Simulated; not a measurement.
A plane-wave DFT run (scalar-relativistic PAW potentials unless the input names others): input and command.

```yaml
crystal:
  lattice:
    - [0.0, 1.43772994, 1.43772994]
    - [1.43772994, 0.0, 1.43772994]
    - [1.43772994, 1.43772994, 0.0]
  atoms:
    - { symbol: Si, position: [0.0, 0.0, 0.0] }
    - { symbol: Si, position: [0.25, 0.25, 0.25] }
basis:
  ecutwfc: 420
kpoints:
  mp_grid: { grid: [12, 12, 12] }
hamiltonian:
  xc: pbesol
scf:
  occupations: { method: gaussian, width: 0.02 }
  max_iter: 100
output:
  forces: true
  eigenvalues: true
  stress: true
```

```bash
dft run input.yaml --threads 2 --pin off --max-ram 5120MiB --backend cpu --events-out ev --progress --plain --runs-dir out
```

Abridged log:
```
Pseudopotentials: kind: paw
Pseudopotential: Si, paw, valence charge 4, recommended cutoff 420 eV (normal)
Functional definition: PBEsol
Crystal: 2 atoms, lattice volume = 5.944 Å³
Basis set: ecut = 420 eV, 113 PW (Γ), exchange–correlation on 30×30×30 points (8 copies of the dense FFT grid, shifted against one another)
Bands: 8, of which v1, the nominal top of the filled ones, is band 4 counted from 1 (3 counted from 0)
Symmetry: 48 space group operations
Space group: Fd-3m (ITA 227), of the structure as read, at distance tolerance 1.8e-5 Å
k-points: 72 of 1728
Initial density: superposition of atomic densities (neutral atoms: chi_scale 0, normalization atom), corrected by the library's trained network
Initial wavefunctions: pseudopotential atomic-orbital guess
Functional: x = pbesol(κ = 0.804, μ = 0.12345679), c = pbesol(β = 0.046)
SCF iter   1: F=—  HF=-1155.417102 eV  |F-HF|=—  |Δ(HF+E_count)|=         —  Δρ=1.46e0  dr2=7.24e1  ethr=1.77e-3  ⟨swp⟩=15.9  Hψ=10555  notcnv=0
SCF iter   2: F=—  HF=-1126.287644 eV  |F-HF|=—  |Δ(HF+E_count)|=    2.91e1  Δρ=3.13e-1  dr2=3.36e0  ethr=1.77e-3  ⟨swp⟩=11.1  Hψ=4699  notcnv=0  defer=14
SCF iter   3: F=—  HF=-1124.716913 eV  |F-HF|=—  |Δ(HF+E_count)|=    1.57e0  Δρ=5.38e-2  dr2=3.64e-2  ethr=1.77e-3  ⟨swp⟩=7.1  Hψ=2893  notcnv=0  defer=14
SCF iter   4: F=—  HF=-1124.735659 eV  |F-HF|=—  |Δ(HF+E_count)|=   1.87e-2  Δρ=3.04e-3  dr2=2.32e-4  ethr=4.55e-4  ⟨swp⟩=4.9  Hψ=1740  notcnv=0  defer=8
SCF iter   5: F=—  HF=-1124.736065 eV  |F-HF|=—  |Δ(HF+E_count)|=   4.07e-4  Δρ=4.97e-4  dr2=4.78e-6  ethr=2.90e-6  ⟨swp⟩=5.4  Hψ=1951  notcnv=0  defer=10
SCF iter   6: F=—  HF=-1124.736081 eV  |F-HF|=—  |Δ(HF+E_count)|=   1.60e-5  Δρ=2.82e-4  dr2=1.60e-6  ethr=1.25e-9  ⟨swp⟩=24.2  Hψ=9668  notcnv=0
SCF iter   7: F=-1124.736081 eV  HF=-1124.736081 eV  |F-HF|=2.91e-8  |Δ(HF+E_count)|=   6.19e-7  Δρ=5.60e-5  dr2=6.28e-8  ethr=1.25e-9  ⟨swp⟩=11.6  Hψ=4473  notcnv=0
SCF 1 converged in 7 iterations: F = -1124.736081 eV  dr2 = 6.28e-8
SCF converged after 7 iterations
Free energy (F): -1124.736081 eV
Harris-Foulkes:  -1124.736081 eV  (|F-HF|=2.91e-8)
Internal energy: -1124.735931 eV  (E = F + TS)
E sigma→0 (E₀):  -1124.736006 eV
Entropy (-TS):   -0.000149 eV (-0.075 meV/atom)
Fermi energy:    51.023657 eV
--- Forces (eV/Å), atoms counted from 1 ---
  atom   1  Si     0.00000000     0.00000000     0.00000000
  atom   2  Si     0.00000000     0.00000000     0.00000000
--- Stress (GPa, compression-positive) ---
     4549.743800       0.000000       0.000000
        0.000000    4549.743800       0.000000
        0.000000       0.000000    4549.743800
  P = ⅓ Tr σ = 4549.7438 GPa (45497.438 kbar)
```

**Question.** The run was meant for a cell not far from equilibrium. What should be changed?

**Answer.** The fault is a lattice far too small (lattice vectors times 0.529). Setting it back cures it. The run converged all the same, with an energy at zero smearing 59.1 eV/atom above the reference's, pressure 4549.74 GPa, largest force 0.000 eV/Å, no gap on the mesh, so convergence alone doesn't show that an input is right. A reference run of the cell with lattice vectors 0.0000 2.7169 2.7169; 2.7169 0.0000 2.7169; 2.7169 2.7169 0.0000 Å and the atoms in their places converged, and the end of its own relaxation has pressure -0.01 GPa, largest force 0.000 eV/Å, gap on the mesh 0.46 eV.

It took 0.7 s on 2 threads of Arm Neoverse V1, on a shared host, peak memory 0.23 GiB.